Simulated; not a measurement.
## Calculated 139La nuclear quadrupole resonance for La2O3

Cell: a computed structure from the Materials Project (it need not be an observed phase), taken as it stands.

```
CELL_PARAMETERS angstrom
7.38186 -1.89905 0.00000
7.38186 1.89905 0.00000
-1.65003 0.00000 9.07550
ATOMIC_POSITIONS crystal
La 0.30957 0.30957 0.86166
La 0.63449 0.63449 0.49253
La 0.69043 0.69043 0.13834
La 0.03295 0.03295 0.81201
La 0.36551 0.36551 0.50747
La 0.96705 0.96705 0.18799
O 0.20030 0.20030 0.62730
O 0.12812 0.12812 0.28635
O 0.52584 0.52584 0.65665
O 0.17593 0.17593 0.97485
O 0.82407 0.82407 0.02515
O 0.79970 0.79970 0.37270
O 0.47416 0.47416 0.34335
O 0.87188 0.87188 0.71365
O 0.50000 0.50000 0.00000
```

Atom numbers follow the list; atoms alike are taken as one site, whose name carries the number of the first.

All values are calculated (DFT, PBE, plane waves and PAW (field gradients read without the response of the frozen cores, which leaves them typically 4 to 6 % off), scalar-relativistic, 420 eV cutoff, Γ-centred 6×6×3 k-points, Fermi–Dirac smearing 0.02 eV), not measured.

139La: I = 7/2, Q = 206.0 mb (year-2017 value). Static lattice, zero field.

Sites with a gradient: La1 (atoms 1, 3; 7 O at 2.39–2.87 Å); La2 (atoms 2, 5; 7 O at 2.38–2.85 Å); La4 (atoms 4, 6; 6 O at 2.36–2.67 Å).

(1) The simulated spectrum has lines at 2.87, 2.99, 4.73, 5.24, 5.86, 6.13, 9.67, 11.4, 12.5, 14.9, 19.3, 27.4 MHz. Sort them into the sets that belong together, and say which site each set most likely comes from.

Results:

(1) For I = 7/2 and η = 0 the lines are |C_Q|/14 times 1, 2 and 3; η shifts the lowest up most. At large η the states mix, and weaker lines appear at sums of the main ones; lines under 5 % of the strongest are left out. La1: 5.24, 6.13, 9.67, 11.4 MHz (|C_Q| = 46.2 MHz, η = 0.47). La2: 2.87, 2.99, 4.73, 5.86 MHz (|C_Q| = 22.8 MHz, η = 0.55). La4: 12.5, 14.9, 19.3, 27.4 MHz (|C_Q| = 96.1 MHz, η = 0.75).

The sites follow from the calculation. Like point charges on the first shell alone (each adding as 1/d³) would give the same order, so the shape of the shell goes a long way to explain it.

Without spin–orbit coupling (the program notes it for La) the gradients can shift by some per cent, and by up to a factor of two, as the program warns.

Hardware: 1 thread of Intel Xeon Platinum 8488C (Sapphire Rapids) (x86_64; 16 cores open to the job, memory cap 3.0 GiB, no GPU), a shared host with a load of 0.1 a core. Wall time 38 s, CPU time 38 s, peak memory 0.81 GiB.
